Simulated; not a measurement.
CsCdF$_{3}$: hydrostatic pressure series

Computed with an electronic-structure code, DFT PBEsol, scalar-relativistic, plane waves, PAW. (420 eV cutoff, 6×6×6 k-mesh, Gaussian smearing of 0.02 eV, no spin polarisation)

The relaxed crystal:

```
Cs Cd F
1.0
     4.46248    0.00000    0.00000
     0.00000    4.46248    0.00000
     0.00000    0.00000    4.46248
Cs Cd F
1 1 3
Cartesian
  0.0000 0.0000 0.0000
  2.2312 2.2312 2.2312
  0.0000 2.2312 2.2312
  2.2312 0.0000 2.2312
  2.2312 2.2312 0.0000
```

Cell and atoms are relaxed at each pressure within the symmetry of the start, at zero temperature, so transitions that lower the symmetry aren't seen. The k-mesh given is that at zero pressure and may differ at others. a, b and c are the lengths of the cell vectors above. Gaps are Kohn–Sham gaps over the whole zone.

Spin-orbit coupling is left out, which matters for the bands and energies of heavy elements.

| P (GPa) | V (Å³/atom) | V/V0 | a (Å) | b (Å) | c (Å) |
| --- | --- | --- | --- | --- | --- |
| -1 | 18.05 | 1.016 | 4.486 | 4.486 | 4.486 |
| 0 | 17.77 | 1.000 | 4.462 | 4.462 | 4.462 |
| 1 | 17.49 | 0.984 | 4.439 | 4.439 | 4.439 |
| 4 | 16.80 | 0.945 | 4.380 | 4.380 | 4.380 |
| 12 | 15.49 | 0.872 | 4.263 | 4.263 | 4.263 |
| 25 | 14.17 | 0.797 | 4.138 | 4.138 | 4.138 |
| 50 | 12.64 | 0.711 | 3.983 | 3.983 | 3.983 |
| 90 | 11.23 | 0.632 | 3.830 | 3.830 | 3.830 |

What bulk modulus and pressure derivative fit these points?

A third-order Birch–Murnaghan fit gives B0 = 63 GPa and B0' = 4.9.

What does pressure do to the gap?

The gaps are 3.20 eV at -1 GPa, 3.23 eV at 0 GPa, 3.26 eV at 1 GPa, 3.33 eV at 4 GPa, 3.47 eV at 12 GPa, 3.63 eV at 25 GPa, 3.87 eV at 50 GPa, 4.18 eV at 90 GPa.

Symmetry holds off the tilts and polar distortions that many cubic perovskites undergo.

Timing: 16 of the runs behind this (inputs of 5 atoms) took 6 to 19 s of wall time each (median 9 s), on 1 to 2 threads of AMD EPYC 7R43 (Zen 3) or Intel Xeon Platinum 8488C (Sapphire Rapids). Among them: PBEsol cell relaxation, 6 s on 2 threads. Launch command of the longest: `dft run input.yaml --threads 1 --pin off --max-ram 2560MiB --backend cpu --events-out ev --progress --plain --runs-dir out`. The hosts were shared with other jobs. The program was a development build.
